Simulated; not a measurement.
# ZnCdSeS under changes of volume

One of the cells (24.940 Å³/atom); the others are scaled copies at fixed shape and fractional positions:

```
CELL_PARAMETERS angstrom
4.10752 0.00000 0.00000
-2.05376 3.55722 0.00000
0.00000 0.00000 6.82765
ATOMIC_POSITIONS crystal
Cd 0.00000 0.00000 0.51697
Se 0.33333 0.66667 0.35357
Zn 0.33333 0.66667 0.98950
S 0.00000 0.00000 0.89196
```

The cell comes from a database or a generator and needn't be the stable form of this composition.

| Item | Value |
| --- | --- |
| Program | unnamed code |
| Functional | PBE |
| Potentials or basis | all-electron LAPW, scalar-relativistic |
| Cutoff | 301 eV (chosen from the basis error) |
| Basis error allowed | 0.001 eV/atom |
| k mesh | 8 × 8 × 4 |
| Occupations | fermi-dirac, width 0.05 eV |
| Spin | no spin polarisation |

```tsv
volume (Å³/atom)	energy over the lowest point (meV/atom)	pressure (GPa)	gap on the mesh (eV)	largest force (eV/Å)
23.444	?	?	?	?
23.943	4.46	1.9	0.70	0.095
24.442	0.39	0.7	0.64	0.053
24.940	0.00	-0.4	0.58	0.036
25.439	2.90	-1.4	0.53	0.060
25.938	8.74	-2.3	0.48	0.083
26.437	17.21	-3.1	0.43	0.103
```

Q: What does the run at 23.444 Å³/atom give?

A: Energy over the lowest point 12.65 meV/atom; pressure 3.3 GPa; gap on the mesh 0.76 eV; largest force 0.140 eV/Å.

Worked out: A Birch-Murnaghan fit of order 3 (a polynomial in V^(-2/3)) to the other rows has its minimum at 24.74 Å³/atom with B0 = V·E''(V) = 55 GPa and B' = 4.6 at fixed shape and positions, which overstates the stiffness. It gives 12.66 meV/atom at 23.444 Å³/atom, against the run's 12.65, and -dE/dV = 3.3 GPa, against 3.3. A straight line through the other rows of the gap, of slope -2.71 eV per unit of ln V (its deformation potential), extrapolates to 0.75 eV, against the run's 0.76.

Energies are extrapolated to zero smearing.

Spin-orbit coupling on Cd, Se is left out.

The runs don't all hold the same shells in valence.

Time and hardware: 7 timed runs behind this (PBE single point; inputs of 4 atoms) needed 53 to 63 s of wall time each (median 61 s), on 2 threads of Arm Neoverse V1. Launch command: `dft run input.yaml --threads 2 --pin off --max-ram 6144MiB --backend cpu --events-out ev --progress --plain --runs-dir out`. The hosts were shared with other jobs. The program was a development build.
